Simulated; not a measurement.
**Ni3Pt under changes of volume**

One of the cells (11.666 Å³/atom); the others are scaled copies at fixed shape and fractional positions:

```
CELL_PARAMETERS angstrom
3.60024 0.00000 0.00000
0.00000 3.60024 0.00000
0.00000 0.00000 3.60024
ATOMIC_POSITIONS crystal
Pt 0.00000 0.00000 0.00000
Ni 0.50000 0.50000 0.00000
Ni 0.00000 0.50000 0.50000
Ni 0.50000 0.00000 0.50000
```

The cell comes from a database or a generator and needn't be the stable form of this composition.

- Program: an electronic-structure code
- Functional: r2SCAN
- Potentials or basis: built-in PAW
- Cutoff: 500 eV (not typed: the program's choice for these potentials)
- k mesh: 7 × 7 × 7
- Occupations: fermi-dirac, width 0.05 eV
- Spin: collinear spin, ferromagnetic start
- Starting moments: [0.0, 1.0, 1.0, 1.0] μB

```tsv
volume (Å³/atom)	energy over the lowest point (meV/atom)	pressure (GPa)	moment (μB per cell)
11.190	33.66	16.2	2.77
11.428	14.27	10.1	2.81
11.666	?	?	?
11.904	0.00	0.0	2.89
12.143	3.20	-4.2	2.93
```

Q: What does the run at 11.666 Å³/atom give?

A: Energy over the lowest point 3.40 meV/atom; pressure 4.7 GPa; moment 2.85 μB per cell.

Worked out: A Birch-Murnaghan fit of order 2 (a polynomial in V^(-2/3)) to the other rows has its minimum at 11.90 Å³/atom with B0 = V·E''(V) = 228 GPa. It gives 3.38 meV/atom at 11.666 Å³/atom, against the run's 3.40, and -dE/dV = 4.8 GPa, against 4.7. A straight line through the other rows of the moment, of slope 0.168 μB per Å³/atom, gives 2.85 μB, against the run's 2.85.

Energies are extrapolated to zero smearing.

Caveats: the magnetic or orbital state may not be the lowest; the PAW data sets come from PBE, with cores solved anew for the run's functional, which leaves a small shift of forces and pressure.

Cost: 5 timed runs behind this (r2SCAN single point; inputs of 4 atoms) needed 8.6 to 53 s of wall time each (median 9.8 s), on 2 threads of Intel Xeon 6975P-C (Granite Rapids). Launch command: `dft run input.yaml --threads 2 --pin off --max-ram 5632MiB --backend cpu --events-out ev --progress --plain --runs-dir out`. The hosts were shared, so the times are rough. The program was a development build.
